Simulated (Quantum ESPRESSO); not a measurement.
# ZrC (Fm-3m) in Quantum ESPRESSO: notebook

The runs below take ZrC through phonons, with PBEsol, AM05, WC.

Program: Quantum ESPRESSO 7.5. These are calculated values, not measurements. Logs are shortened: lines on timing, memory, paths and dates and some standing lists are left out, and cuts for length are marked.

**1. The structure**

Symmetry: Fm-3m, No. 225, cubic system. The conventional cell has a = 4.730 Å, b = 4.730 Å, c = 4.730 Å, α = 90.00°, β = 90.00°, γ = 90.00°. Zr (site symmetry m-3m) is surrounded by 6 C at 2.37 Å. Around C (site symmetry m-3m) lie 6 Zr at 2.37 Å.

**2. Phonons, PBEsol**

File pw.in:

```
&CONTROL
  calculation = 'scf'
  prefix = 'pwscf'
  outdir = './tmp'
  pseudo_dir = './pseudo'
  tprnfor = .true.
  tstress = .true.
  disk_io = 'low'
/
&SYSTEM
  ibrav = 0
  nat = 2
  ntyp = 2
  ecutwfc = 45
  ecutrho = 360
  nbnd = 14
  occupations = 'smearing'
  smearing = 'mv'
  degauss = 0.01469973
/
&ELECTRONS
  conv_thr = 4d-10
  electron_maxstep = 120
  mixing_beta = 0.5
/
ATOMIC_SPECIES
Zr    91.2240 zr_pbesol_v1.uspp.F.UPF
C     12.0110 c_pbesol_v1.2.uspp.F.UPF
CELL_PARAMETERS angstrom
   0.0000000000    2.3650000000    2.3650000000
   2.3650000000    0.0000000000    2.3650000000
   2.3650000000    2.3650000000    0.0000000000
ATOMIC_POSITIONS crystal
Zr     0.5000000000    0.5000000000    0.5000000000
C      0.0000000000    0.0000000000    0.0000000000
K_POINTS automatic
10 10 10 0 0 0
```

File relax.in:

```
&CONTROL
  calculation = 'vc-relax'
  prefix = 'pwscf'
  outdir = './tmp'
  pseudo_dir = './pseudo'
  tprnfor = .true.
  tstress = .true.
  disk_io = 'low'
  nstep = 40
  forc_conv_thr = 0.0001
  etot_conv_thr = 1d-06
/
&SYSTEM
  ibrav = 0
  nat = 2
  ntyp = 2
  ecutwfc = 45
  ecutrho = 360
  nbnd = 14
  occupations = 'smearing'
  smearing = 'mv'
  degauss = 0.01469973
/
&ELECTRONS
  conv_thr = 4d-10
  electron_maxstep = 120
  mixing_beta = 0.5
/
&IONS
  ion_dynamics = 'bfgs'
/
&CELL
  cell_dynamics = 'bfgs'
  press = 0
  press_conv_thr = 0.2
/
ATOMIC_SPECIES
Zr    91.2240 zr_pbesol_v1.uspp.F.UPF
C     12.0110 c_pbesol_v1.2.uspp.F.UPF
CELL_PARAMETERS angstrom
   0.0000000000    2.3650000000    2.3650000000
   2.3650000000    0.0000000000    2.3650000000
   2.3650000000    2.3650000000    0.0000000000
ATOMIC_POSITIONS crystal
Zr     0.5000000000    0.5000000000    0.5000000000
C      0.0000000000    0.0000000000    0.0000000000
K_POINTS automatic
10 10 10 0 0 0
```

File scf2.in:

```
&CONTROL
  calculation = 'scf'
  prefix = 'pwscf'
  outdir = './tmp'
  pseudo_dir = './pseudo'
  tprnfor = .true.
  tstress = .true.
  disk_io = 'low'
/
&SYSTEM
  ibrav = 0
  nat = 2
  ntyp = 2
  ecutwfc = 45
  ecutrho = 360
  nbnd = 14
  occupations = 'smearing'
  smearing = 'mv'
  degauss = 0.01469973
/
&ELECTRONS
  conv_thr = 1d-13
  electron_maxstep = 120
  mixing_beta = 0.5
  startingpot = 'file'
  startingwfc = 'file'
/
ATOMIC_SPECIES
Zr    91.2240 zr_pbesol_v1.uspp.F.UPF
C     12.0110 c_pbesol_v1.2.uspp.F.UPF
CELL_PARAMETERS angstrom
   0.0000000000    2.3340459357    2.3340459357
   2.3340459357    0.0000000000    2.3340459357
   2.3340459357    2.3340459357    0.0000000000
ATOMIC_POSITIONS crystal
Zr     0.5000000000    0.5000000000    0.5000000000
C      0.0000000000    0.0000000000    0.0000000000
K_POINTS automatic
10 10 10 0 0 0
```

File ph.in:

```
phonons of ZrC
&INPUTPH
  prefix = 'pwscf'
  outdir = './tmp'
  tr2_ph = 1d-18
  fildyn = 'dyn'
  niter_ph = 90
  alpha_mix(1) = 0.4
/
0.0000000000 0.0000000000 0.0000000000
```

File dynmat.in:

```
&INPUT
  fildyn = 'dyn'
  asr = 'crystal'
  filout = 'dynmat.disp'
  fileig = 'dynmat.eig'
/
```

Potentials or basis: GBRV 1.5 PBEsol.

The run is started by

```
> OMP_NUM_THREADS=1 pw.x -in pw.in > pw.out
> OMP_NUM_THREADS=1 pw.x -in relax.in > relax.out
> OMP_NUM_THREADS=1 pw.x -in scf2.in > scf2.out
> OMP_NUM_THREADS=1 ph.x -in ph.in > ph.out
> OMP_NUM_THREADS=1 dynmat.x -in dynmat.in > dynmat.out
```

pw.out:

```text
This program is part of the open-source Quantum ESPRESSO suite
     for quantum simulation of materials; please cite
[... 9 lines left out ...]
     --------------------
     sticks:   dense  smooth     PW     G-vecs:    dense   smooth      PW
     Sum        1003     499    163                20539     7391    1363

     Using Slab Decomposition

     bravais-lattice index     =            0
     lattice parameter (alat)  =       6.3204  a.u.
     unit-cell volume          =     178.5336 (a.u.)^3
     number of atoms/cell      =            2
     number of atomic types    =            2
     number of electrons       =        16.00
     number of Kohn-Sham states=           14
     kinetic-energy cutoff     =      45.0000  Ry
     charge density cutoff     =     360.0000  Ry
     scf convergence threshold =      4.0E-10
     mixing beta               =       0.5000
     number of iterations used =            8  plain     mixing
     Exchange-correlation= SLA  PW   PSX  PSC
                           (   1   4  10   8   0   0   0)

     celldm(1)=   6.320406  celldm(2)=   0.000000  celldm(3)=   0.000000
     celldm(4)=   0.000000  celldm(5)=   0.000000  celldm(6)=   0.000000

[... 8 lines left out ...]
               b(3) = (  0.707107  0.707107 -0.707107 )

     PseudoPot. # 1 for Zr read from file:
     zr_pbesol_v1.uspp.F.UPF
     Pseudo is Ultrasoft + core correction, Zval = 12.0
     Generated by new atomic code, or converted to UPF format
     Using radial grid of  887 points,  6 beta functions with:
                l(1) =   0
                l(2) =   0
                l(3) =   1
                l(4) =   1
                l(5) =   2
                l(6) =   2
     Q(r) pseudized with  6 coefficients,  rinner =    1.200   1.200   1.200
                                                       1.200   1.200

     PseudoPot. # 2 for C  read from file:
     c_pbesol_v1.2.uspp.F.UPF
     Pseudo is Ultrasoft + core correction, Zval =  4.0
     Generated by new atomic code, or converted to UPF format
     Using radial grid of  721 points,  4 beta functions with:
                l(1) =   0
                l(2) =   0
                l(3) =   1
                l(4) =   1
     Q(r) pseudized with  8 coefficients,  rinner =    1.100   1.100   1.100

     atomic species   valence    mass     pseudopotential
     Zr               12.00    91.22400     Zr( 1.00)
     C                 4.00    12.01100     C ( 1.00)

     48 Sym. Ops., with inversion, found

   Cartesian axes

     site n.     atom                  positions (alat units)
         1        Zr     tau(   1) = (   0.7071068   0.7071068   0.7071068  )
         2        C      tau(   2) = (   0.0000000   0.0000000   0.0000000  )

     number of k points=    47  Marzari-Vanderbilt smearing, width (Ry)=  0.0147
                       cart. coord. in units 2pi/alat
        k(    1) = (   0.0000000   0.0000000   0.0000000), wk =   0.0020000
        k(    2) = (   0.0707107   0.0707107  -0.0707107), wk =   0.0160000
        k(    3) = (   0.1414214   0.1414214  -0.1414214), wk =   0.0160000
        k(    4) = (   0.2121320   0.2121320  -0.2121320), wk =   0.0160000
        k(    5) = (   0.2828427   0.2828427  -0.2828427), wk =   0.0160000
        k(    6) = (  -0.3535534  -0.3535534   0.3535534), wk =   0.0080000
[... 39 lines left out ...]
        k(   46) = (  -0.0707107  -0.3535534   0.6363961), wk =   0.0480000
        k(   47) = (  -0.7071068   0.2828427   0.0000000), wk =   0.0240000

     Dense  grid:    20539 G-vectors     FFT dimensions: (  40,  40,  40)

     Smooth grid:     7391 G-vectors     FFT dimensions: (  27,  27,  27)

     Initial potential from superposition of free atoms

     starting charge      15.9980, renormalised to      16.0000

     negative rho (up, down):  5.985E-02 0.000E+00
     Starting wfcs are   17 randomized atomic wfcs

     Self-consistent Calculation

     iteration #  1     ecut=    45.00 Ry     beta= 0.50
     Davidson diagonalization with overlap
     ethr =  1.00E-02,  avg # of iterations =  2.4

     negative rho (up, down):  6.118E-02 0.000E+00

     total energy              =    -110.51383635 Ry
     estimated scf accuracy    <       0.57023671 Ry

     iteration #  2     ecut=    45.00 Ry     beta= 0.50
     Davidson diagonalization with overlap
     ethr =  3.56E-03,  avg # of iterations =  2.0
[... 78 lines left out ...]
     iteration # 11     ecut=    45.00 Ry     beta= 0.50
     Davidson diagonalization with overlap
     ethr =  4.98E-12,  avg # of iterations =  1.9

     negative rho (up, down):  6.238E-02 0.000E+00

     End of self-consistent calculation

          k = 0.0000 0.0000 0.0000 (   941 PWs)   bands (ev):

   -33.4915 -11.2432 -11.2432 -11.2432   3.3551  15.5144  15.5144  15.5144
    15.6224  15.6224  15.6224  17.3210  17.3210  21.6506

          k = 0.0707 0.0707-0.0707 (   914 PWs)   bands (ev):

   -33.4825 -11.3260 -11.2505 -11.2505   3.5762  14.2041  14.5075  14.5075
    15.9933  15.9933  16.4365  18.4171  18.4171  22.1242

          k = 0.1414 0.1414-0.1414 (   914 PWs)   bands (ev):
[... 131 lines left out ...]
   -33.3689 -11.9074 -11.5400 -11.4946   4.7025  12.2422  12.6378  14.1660
    14.8076  19.4821  20.0289  20.0838  22.4222  25.0378

          k = 0.0000-0.5657 0.5657 (   922 PWs)   bands (ev):

   -33.3669 -11.8607 -11.6415 -11.4677   4.9702  11.9413  12.3243  13.4088
    15.5050  19.6076  19.9633  20.9681  22.1129  25.8555

          k =-0.7071 0.0000 0.0000 (   934 PWs)   bands (ev):

   -33.3659 -11.9383 -11.5127 -11.5127   4.5582  12.4754  12.8177  14.6175
    14.6175  18.9333  20.1108  20.1108  22.3855  24.6670

          k = 0.2828 0.1414 0.0000 (   913 PWs)   bands (ev):

   -33.4404 -11.6042 -11.3689 -11.2936   4.5503  11.6390  13.2269  13.2868
    15.7100  18.0334  18.2382  19.1882  21.5336  24.3761

          k = 0.3536 0.2121-0.0707 (   907 PWs)   bands (ev):

   -33.4149 -11.7748 -11.4280 -11.3182   5.1611  10.8787  12.4072  12.7594
    16.3415  18.5376  19.1224  20.3829  22.7507  24.7368

          k =-0.2828-0.4243 0.5657 (   909 PWs)   bands (ev):
[... 41 lines left out ...]
   -33.3688 -11.8490 -11.6205 -11.4866   5.0634  11.8488  12.3007  12.9426
    16.0497  19.2805  20.0526  20.8538  22.2770  26.0561

          k = 0.0000-0.4243 0.5657 (   909 PWs)   bands (ev):

   -33.3698 -11.7596 -11.7441 -11.4493   5.3429  11.2705  12.2190  12.5760
    16.9971  18.5826  19.9294  21.6026  22.2809  27.0651

          k =-0.7071 0.1414 0.0000 (   916 PWs)   bands (ev):

   -33.3658 -11.8989 -11.5547 -11.5200   4.7667  12.3922  12.5233  13.5169
    15.3820  19.7603  19.8871  20.1141  22.2901  25.3655

          k =-0.1414-0.4243 0.7071 (   910 PWs)   bands (ev):

   -33.3736 -11.8215 -11.6325 -11.4629   5.3075  11.3179  12.2734  12.4853
    16.9288  18.7132  20.0074  20.8576  22.7678  26.2244

          k =-0.0707-0.3536 0.6364 (   904 PWs)   bands (ev):

   -33.3687 -11.7839 -11.6913 -11.4894   5.3245  11.4418  12.2041  12.4357
    17.7642  17.7959  20.0526  21.7070  21.8247  26.9593

          k =-0.7071 0.2828 0.0000 (   912 PWs)   bands (ev):

   -33.3657 -11.7945 -11.6631 -11.5318   5.1550  12.1731  12.2485  12.2501
    16.9372  18.6015  20.1194  21.0394  21.8264  27.3154

     the Fermi energy is    14.5771 ev

!    total energy              =    -110.74037542 Ry
     estimated scf accuracy    <          1.8E-11 Ry
     smearing contrib. (-TS)   =       0.00001003 Ry
     internal energy E=F+TS    =    -110.74038545 Ry

     The total energy is F=E-TS. E is the sum of the following terms:
     one-electron contribution =      -8.33535569 Ry
     hartree contribution      =      12.62364677 Ry
     xc contribution           =     -21.25441489 Ry
     ewald contribution        =     -93.77426165 Ry

     convergence has been achieved in  11 iterations

     negative rho (up, down):  6.238E-02 0.000E+00

     Forces acting on atoms (cartesian axes, Ry/au):

     atom    1 type  1   force =    -0.00000000    0.00000000    0.00000000
     atom    2 type  2   force =     0.00000000   -0.00000000   -0.00000000

     Total force =     0.000000     Total SCF correction =     0.000000

     Computing stress (Cartesian axis) and pressure

     negative rho (up, down):  6.238E-02 0.000E+00
          total   stress  (Ry/bohr**3)                   (kbar)     P=      -86.12
  -0.00058540  -0.00000000  -0.00000000          -86.12       -0.00       -0.00
  -0.00000000  -0.00058540  -0.00000000           -0.00      -86.12       -0.00
  -0.00000000  -0.00000000  -0.00058540           -0.00       -0.00      -86.12

=------------------------------------------------------------------------------=
   JOB DONE.
=------------------------------------------------------------------------------=
```

scf2.out:

```text
This program is part of the open-source Quantum ESPRESSO suite
     for quantum simulation of materials; please cite
[... 9 lines left out ...]
     --------------------
     sticks:   dense  smooth     PW     G-vecs:    dense   smooth      PW
     Sum         955     475    151                19795     6879    1243
[... 424 lines left out ...]
  -0.00000118  -0.00000000  -0.00000000           -0.17       -0.00       -0.00
  -0.00000000  -0.00000118  -0.00000000           -0.00       -0.17       -0.00
  -0.00000000   0.00000000  -0.00000118           -0.00        0.00       -0.17

=------------------------------------------------------------------------------=
   JOB DONE.
=------------------------------------------------------------------------------=
```

Wall time 2.8 min (1 thread of Arm Neoverse V2, shared host); peak memory 0.12 GiB.

Results:

* Free energy: -1506.7276 eV
* Relaxed volume: 12.72 Å³/atom
* Relaxed cell: a = 3.301 Å, b = 3.301 Å, c = 3.301 Å, α = 60.00°, β = 60.00°, γ = 60.00°
* Space group after relaxing (to 0.05 Å): Fm-3m (No. 225)
* Pressure after relaxing: 0.0 GPa
* Band gap on the k mesh: none (metal or under the smearing width)
* Highest phonon frequency at Γ: 450 cm⁻¹

Step by step:
| step | energy change (eV) | largest force (eV/Å) | pressure (GPa) | volume (Å³) |
| --- | --- | --- | --- | --- |
| 1 | 0.0000 | 0.0000 | -8.61 | 26.46 |
| 2 | -0.0281 | 0.0000 | 1.12 | 25.31 |
| 3 | -0.0285 | 0.0000 | -0.07 | 25.44 |
| 4 | -0.0285 | 0.0000 | 0.00 | 25.43 |

Final structure:
```
Zr C
1.0
     0.00000    2.33405    2.33405
     2.33405    0.00000    2.33405
     2.33405    2.33405    0.00000
Zr C
1 1
Cartesian
  2.3340 2.3340 2.3340
  0.0000 0.0000 0.0000
```

Levels at points of the mesh, in eV from the Fermi level:
| k point | band 5 | band 6 | band 7 | band 8 | band 9 | band 10 | band 11 | band 12 |
| --- | --- | --- | --- | --- | --- | --- | --- | --- |
| (0.00, 0.00, 0.00) | -11.36 | 0.95 | 0.95 | 0.95 | 1.06 | 1.06 | 1.06 | 2.86 |
| (0.00, 0.00, -0.50) | -8.13 | -5.42 | -3.02 | -3.02 | 4.61 | 4.61 | 5.46 | 6.56 |
| (0.00, -0.50, -0.50) | -10.19 | -2.04 | -1.89 | 0.08 | 0.08 | 4.57 | 5.82 | 5.82 |

Phonon frequencies in cm⁻¹ (negative: imaginary):
```
              q point           frequencies
(0.000, 0.000, 0.000)  -4 -4 -4 450 450 450
```

Optical modes at Γ, degenerate ones joined:
```
cm⁻¹  components  symmetry  active in
 450           3       T1u         IR
```

(Continued in part 2 of 2.)
